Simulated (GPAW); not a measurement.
Wanted: an ASE script for a GPAW 26.7.0 run.

```
Task                : dielectric tensor
Functional          : GLLB-SC
Potentials or basis : the program's PAW data sets (release 1.2.1) made for this functional
Cutoff              : 500 eV
Basis               : pw
k mesh              : 6 × 6 × 4
Occupations         : fermi-dirac, width 0.001 eV
Spin                : no spin polarisation
Response ecut       : 80 eV
Maxiter             : 150
Response k mesh     : 10 × 10 × 5
Response bands      : 48
Kernels             : ["RPA"]
Coarser k mesh      : 10 × 10 × 5
```

GaAs:

```xyz
4
Lattice="3.9936 0.0000 0.0000 -1.9968 3.4586 0.0000 0.0000 0.0000 6.5861" Properties=species:S:1:pos:R:3 pbc="T T T"
As    1.9968    1.1529    5.7564
As    0.0000    2.3057    2.4633
Ga    1.9968    1.1529    3.2929
Ga    0.0000    2.3057    6.5860
```

Measurements of this composition are mostly on another form, of space group No. 216.

One way to write it, as run:

run.py

```python
import numpy as np
from ase import Atoms
from ase.dft.bandgap import bandgap
from ase.io import write
from gpaw import GPAW, PW
from gpaw.response.df import DielectricFunction

atoms = Atoms(['As', 'As', 'Ga', 'Ga'],
              cell=[[3.9935904432, 0.0, 0.0],
                    [-1.9967952216, 3.4585507761, 0.0],
                    [0.0, 0.0, 6.58610919]],
              scaled_positions=[[0.6666666667, 0.3333333333, 0.8740159],
                                [0.3333333333, 0.6666666667, 0.3740159],
                                [0.6666666667, 0.3333333333, 0.4999841],
                                [0.3333333333, 0.6666666667, 0.9999841]],
              pbc=True)

calc = GPAW(mode=PW(500),
            xc='GLLBSC',
            kpts={'size': (6, 6, 4), 'gamma': True},
            occupations={'name': 'fermi-dirac', 'width': 0.001},
            nbands=18,
            convergence={'density': 1e-06},
            maxiter=150,
            txt='gpaw.txt')
atoms.calc = calc
energy = atoms.get_potential_energy()
calc.write('gs.gpw')
write('result.traj', atoms)
print('Fermi level:', round(calc.get_fermi_level(), 4), 'eV')
print(f'Gap: {bandgap(calc)[0]:.4f} eV, direct: {bandgap(calc, direct=True)[0]:.4f} eV')

for size in [(10, 10, 5)]:
    name = 'x'.join(str(n) for n in size)
    dense = calc.fixed_density(kpts={'size': size, 'gamma': True},
                               nbands=54, convergence={'bands': 48, 'eigenstates': 1e-7},
                               update_fermi_level=True, txt=f'dense-{name}.txt')
    dense.write(f'{name}.gpw', mode='all')
    df = DielectricFunction(f'{name}.gpw', frequencies=np.array([0.0]), hilbert=False, eta=0.001,
                            ecut=80, nbands=48, intraband=False, txt=f'df-{name}.txt')
    for xc in ['RPA']:
        for direction in ['x', 'y', 'z', [0, 1, 1], [1, 0, 1], [1, 1, 0]]:
            e0, e = df.get_macroscopic_dielectric_constant(xc=xc, direction=direction)
            print(f'{name} {xc} {direction}: {e0:.4f} without, {e:.4f} with local fields')
```

Potentials or basis: the program's PAW data sets (release 1.2.1) made for this functional, pw.

The run is started by

```sh
$ OMP_NUM_THREADS=1 python run.py
```

Results of the run:

- Band gap on the k mesh, Kohn-Sham part alone: 0.74 eV, direct
- Electronic dielectric tensor (diagonal): 12.59, 12.59, 12.17

Caveat: a model potential gives levels but no total energy; the long-wavelength limit can be off by a per cent or two; response on these states lacks terms of the Hamiltonian; an odd mesh through Γ misses points on the zone boundary, where band edges often lie.

Wall time 3.7 min on 1 thread of Arm Neoverse V1, with other jobs on the host, peak memory 0.44 GiB.
